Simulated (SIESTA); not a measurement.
The system is ScF3.

```
CELL_PARAMETERS angstrom
4.01245 0.00000 0.00000
0.00000 4.01245 0.00000
0.00000 0.00000 4.01245
ATOMIC_POSITIONS crystal
Sc 0.00000 0.00000 0.00000
F 0.00000 0.00000 0.50000
F 0.00000 0.50000 0.00000
F 0.50000 0.00000 0.00000
```

Base run:

| Quantity | Value |
| --- | --- |
| Program | SIESTA 5.4.2 |
| Functional | LDA |
| Potentials or basis | PseudoDojo 0.4 standard (LDA files) |
| Basis | DZP (energy shift 0.003 Ry; two zetas on semicore shells) |
| Grid cutoff | 800 Ry |
| Energy shift | 0.003 Ry |
| k mesh | 7 × 7 × 7 |
| Occupations | fermi-dirac, width 0.05 eV |
| Spin | no spin polarisation |

Its results: band gap on the k mesh 6.06 eV, indirect (least direct gap 6.58 eV); pressure -1.6 GPa.

Q: The run is repeated on the same cell with these changes: basis from DZP (energy shift 0.003 Ry; two zetas on semicore shells) to DZP (energy shift 0.002 Ry); energy shift from 0.003 Ry to 0.002 Ry. What comes out?

A: Band gap on the k mesh 5.91 eV, indirect (least direct gap 6.44 eV); pressure -2.1 GPa.

Caveats: the basis of atomic orbitals isn't converged, which shifts pressures, moduli and gaps; semicore shells carry a single zeta, which can move pressures by several GPa and volumes by a few percent (some runs).

Not every run made on this cell is shown here.

Of two timed runs behind this (LDA band structure; inputs of 4 atoms), the shorter took 51 s of wall time and the longer 2.2 min, on one thread of Arm Neoverse V1 or Intel Xeon at 2.5 GHz (Skylake/Cascade Lake). Launch command of the longer: `siesta < ScF3.fdf > ScF3.out 2>&1`. The hosts were shared with other jobs.
